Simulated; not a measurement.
A plane-wave DFT run (scalar-relativistic PAW potentials unless the input names others): input and command.

```yaml
crystal:
  lattice:
    - [5.4657368177, 0.0, 0.0]
    - [0.0, 5.4657368177, 0.0]
    - [0.0, 0.0, 5.4657368177]
  atoms:
    - { symbol: Pb, position: [0.25, 0.25, 0.25] }
    - { symbol: Pb, position: [0.75, 0.75, 0.25] }
    - { symbol: Pb, position: [0.25, 0.75, 0.75] }
    - { symbol: Pb, position: [0.75, 0.25, 0.75] }
    - { symbol: O, position: [0.0, 0.0, 0.0] }
    - { symbol: O, position: [0.5, 0.5, 0.5] }
basis:
  ecutwfc: 500
kpoints:
  mp_grid: { grid: [8, 8, 8] }
hamiltonian:
  XC: r2scan
scf:
  occupations: { method: gaussian, width: 0.1 }
  max_iter: 100
output:
  forces: true
  eigenvalues: true
  stress: true
```

```bash
dft run input.yaml --threads 1 --pin off --max-ram 2560MiB --backend cpu --events-out ev --progress --plain --runs-dir out
```

Problem. What is wrong with this input?

Solution. The program refuses it, because of a misspelt key (the key hamiltonian.xc typed as XC). With the key spelt rightly it is accepted.

Abridged log:
```
Error: YAML parse error: error: line 18 column 3: unknown field `XC`, expected one of xc, dispersion, noncollinear_xc, pseudopotentials, hubbard, deformation_potential_offset, integrals
  --> <input>:18:3
   |
16 |   mp_grid: { grid: [8, 8, 8] }
17 | hamiltonian:
18 |   XC: r2scan
   |   ^ unknown field `XC`, expected one of xc, dispersion, noncollinear_xc, pseudopotentials, hubbard, deformation_potential_offset, integrals
19 | scf:
20 |   occupations: { method: gaussian, width: 0.1 }
   |
```